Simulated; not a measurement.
The system is HgS.

```
Hg S
1.0
     0.00000    2.79076    2.79076
     2.79076    0.00000    2.79076
     2.79076    2.79076    0.00000
Hg S
1 1
Direct
  0.00000 0.00000 0.00000
  0.50000 0.50000 0.50000
```

Measurements of this composition are mostly on another form, of space group No. 152.

Base run:

- Program: an electronic-structure code
- Functional: PBEsol
- Potentials or basis: all-electron LAPW, non-relativistic
- Cutoff: 203 eV (chosen from the basis error)
- Basis error allowed: 0.001 eV/atom
- k mesh: 8 × 8 × 8
- Occupations: fermi-dirac, width 0.05 eV
- Spin: no spin polarisation

Its results: pressure 1.0 GPa.

Q: The run is repeated on the same cell with these changes: potentials or basis from all-electron LAPW, non-relativistic to all-electron PAW datasets made for the crystal. What comes out?

A: Pressure -4.9 GPa.

Caveats: relativity is left out, which matters for the heavier elements (some runs).

The runs don't all hold the same shells in valence.

Time and hardware: of two timed runs behind this (PBEsol band structure; inputs of 2 atoms), the shorter took 9 s of wall time and the longer 10 s, on one thread of Arm Neoverse V1. The hosts were shared, so the times are rough. The program was a development build.
